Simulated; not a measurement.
## Zr on a Ti site in TiO2

All numbers are calculated (PBEsol, no spin polarisation, no spin-orbit coupling; PAW set soft_2, 420 eV, k-mesh 2×2×2 shifted by half a step), not measured.

The relaxed host crystal (Kohn–Sham gap 2.11 eV):

```yaml
crystal:
  lattice:
    - [-1.88440, 1.88440, 4.77915]
    - [1.88440, -1.88440, 4.77915]
    - [1.88440, 1.88440, -4.77915]
  atoms:
    - { symbol: Ti, position: [0.00000, 0.00000, 0.00000] }
    - { symbol: Ti, position: [0.75000, 0.25000, 0.50000] }
    - { symbol: O, position: [0.95743, 0.45743, 0.50000] }
    - { symbol: O, position: [0.20743, 0.20743, 0.00000] }
    - { symbol: O, position: [0.54257, 0.04257, 0.50000] }
    - { symbol: O, position: [0.79257, 0.79257, 0.00000] }
```

Supercell of 30 atoms, rows of the matrix [[0,-2,-1],[-1,0,-2],[2,1,2]] times the cell vectors; Zr on a Ti site at (0.000, 0.000, 0.000) in fractions of the cell above. Atoms are relaxed at the host's cell.

Distances from the Zr atom (Å), by shell of the perfect crystal:

```csv
shell,perfect crystal,"relaxed, charge 0"
6 O,1.95 (1.93 to 1.98),2.04 (2.02 to 2.10)
```

| charge | gap of the cell on the mesh (eV) | carriers |
| --- | --- | --- |
| 0 | 2.43 | none in the bands |

On this mesh the host's own supercell has a gap of 2.33 eV.

Formation energy of the neutral defect: -0.59 eV, taking atoms from and to the elements' standard states (no corrections for gases), so it belongs to those chemical potentials alone.

A negative value doesn't mean that the atoms enter by themselves: with the elements as reservoirs, compounds of them would form first.

Caveats: semilocal functionals make gaps too small, which shifts levels too; small supercell, so energies and levels can be off by tenths of an eV; the atoms kept the symmetry of the start, so a distorted state could lie lower.

Timing: 4 of the runs behind this (inputs of 6 to 30 atoms) needed 2.5 to 28 s of wall time each, on 8 threads of Arm Neoverse V2. Among them: PBEsol single point (30 atoms), 2.5 s; PBEsol cell relaxation (6 atoms), 8.8 s; PBEsol relaxation (30 atoms), 28 s. Launch command: `dft run input.yaml --threads 8 --pin off --max-ram 16384MiB --backend cpu --events-out ev --progress --plain --runs-dir out`. This isn't a like-for-like benchmark. The machines were shared with other jobs. The program was a development build.
